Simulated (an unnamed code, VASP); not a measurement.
# CaF2: VASP beside the unnamed code

INCAR

```
SYSTEM = CaF2
PREC = Accurate
ENCUT = 520
EDIFF = 1E-7
ISMEAR = 0
SIGMA = 0.05
LREAL = .False.
LASPH = .True.
NELM = 100
ALGO = Normal
ISIF = 2
LWAVE = .False.
LCHARG = .False.
GGA = PE
NBANDS = 19
```

Contents of KPOINTS:

```
regular mesh
0
Gamma
  6 6 8
  0 0 0
```

File POSCAR:

```
CaF2
1.0
    3.7495730000      0.0000000000      0.0000000000
    0.0000000000      3.7495730000      0.0000000000
    0.0000000000      0.0000000000      3.0228940000
Ca F
1 2
Direct
    0.0000000000      0.0000000000      0.5000000000
    0.0000000000      0.5000000000      0.0000000000
    0.5000000000      0.0000000000      0.0000000000
```

Input for the unnamed code:

```yaml
crystal:
  lattice:
    - [3.749573, 0.0, 0.0]
    - [0.0, 3.749573, 0.0]
    - [0.0, 0.0, 3.022894]
  atoms:
    - { symbol: Ca, position: [0.0, 0.0, 0.5] }
    - { symbol: F, position: [0.0, 0.5, 0.0] }
    - { symbol: F, position: [0.5, 0.0, 0.0] }
basis:
  ecutwfc: 420
kpoints:
  mp_grid: { grid: [6, 6, 8] }
hamiltonian:
  xc: pbe
scf:
  occupations: { method: gaussian, width: 0.05 }
output:
  forces: true
  stress: true
  eigenvalues: true
```

The cell comes from a database or a generator and needn't be the stable form of this composition.

Alike in both runs: task single point; functional PBE; k mesh 6 × 6 × 8; occupations gaussian, width 0.05 eV; no spin polarisation.

|  | VASP | unnamed code |
| --- | --- | --- |
| version | VASP 6.6.1 | unnamed code |
| potentials or method | VASP PAW PBE potentials, release 64 (Ca_sv, F) | scalar-relativistic, plane waves, PAW |
| plane-wave cutoff (eV) | 520 | 420 |
| valence electrons in the cell | 24 | 24 |

|  | VASP | unnamed code | unnamed code less VASP |
| --- | --- | --- | --- |
| gap on the k mesh at the Fermi level (eV) | 5.14 | 5.16 | +0.012 |
| least direct gap on the mesh (eV) | 5.74 | 5.75 | +0.012 |
| pressure (GPa) | 0.0 | -0.2 | -0.18 |
| largest component of the traceless stress (GPa) | 0.04 | 0.09 | +0.054 |

A k mesh can miss the band edges.
